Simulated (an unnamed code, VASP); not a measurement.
Cr in VASP and in the unnamed code

INCAR

```
ALGO     = Fast           # electronic algorithm
EDIFF    = 1E-7           # SCF threshold, eV
ENCUT    = 520            # plane-wave cutoff, eV
ISIF     = 2              # what is computed and relaxed
ISMEAR   = 0              # smearing method
LASPH    = True           # aspherical terms in the spheres
LCHARG   = False          # write CHGCAR
LREAL    = False          # projectors in reciprocal space
LWAVE    = False          # write WAVECAR
NBANDS   = 19             # bands
NELM     = 60             # most SCF steps
PREC     = Accurate       # precision mode
SIGMA    = 0.1            # smearing width, eV
```

Contents of KPOINTS:

```
k-points
0
Gamma
  9 9 24
```

File POSCAR:

```
Cr
1.0
    3.9621891203      0.0000000000      0.0000000000
    0.0000000000      3.9621889518     -0.0011554563
    0.0000000000      1.9806902388      1.3904779542
Cr
2
Direct
    0.5000000000      0.5000000000      0.0000000000
    0.0000000000      0.0000000000      0.0000000000
```

Input for the unnamed code:

```yaml
crystal:
  lattice:
    - [3.9621891203, 0.0, 0.0]
    - [0.0, 3.9621889518, -0.0011554563]
    - [0.0, 1.9806902388, 1.3904779542]
  atoms:
    - { symbol: Cr, position: [0.5, 0.5, 0.0] }
    - { symbol: Cr, position: [0.0, 0.0, 0.0] }
basis:
  ecutwfc: 420
kpoints:
  mp_grid: { grid: [9, 9, 24] }
hamiltonian:
  xc: lda
scf:
  occupations: { method: gaussian, width: 0.1 }
output:
  forces: true
  stress: true
  eigenvalues: true
  write_density: true
  write_potential: true
  elf: true
  volumetric_format: npy
```

Change from the starting cell: band edges of the strained film's bulk.

Alike in both runs: task single point; functional LDA; k mesh 9 × 9 × 24; occupations gaussian, width 0.1 eV; no spin polarisation.

```csv
,VASP,unnamed code
version,VASP 6.6.1,unnamed code
potentials or method,"VASP PAW LDA potentials, release 64 (Cr_pv)","scalar-relativistic, plane waves, PAW"
plane-wave cutoff (eV),520,420
valence electrons in the cell,24,28
```

|  | VASP | unnamed code | unnamed code less VASP |
| --- | --- | --- | --- |
| gap on the k mesh at the Fermi level (eV) | none | none | - |
| pressure (GPa) | -2.1 | -2.1 | +0.02 |
| largest component of the traceless stress (GPa) | 2.11 | 2.13 | +0.025 |

A gap of «none» marks a metal or a gap that the smearing closes. The two sets of potentials don't hold the same shells in valence.

Caveats: the run has no spin polarisation. Spin polarisation is off, so any magnetic state and its effect on volume and gap are missing.

How long it took:

|  | VASP | unnamed code |
| --- | --- | --- |
| wall time | not given | 4.7 s |
| run on | 1 core | 4 threads |
| processor | Intel Xeon Platinum 8488C (Sapphire Rapids) | Arm Neoverse V1 |
| launch command | `mpirun -np 1 vasp_std > vasp.out` | `dft run input.yaml --threads 4 --pin off --max-ram 8192MiB --backend cpu --events-out ev --progress --plain --runs-dir out` |

Each run was timed once on a shared host, so it is rough. A run may also have computed things that aren't shown. The unnamed code was a development build. These times show the scale of the cost.
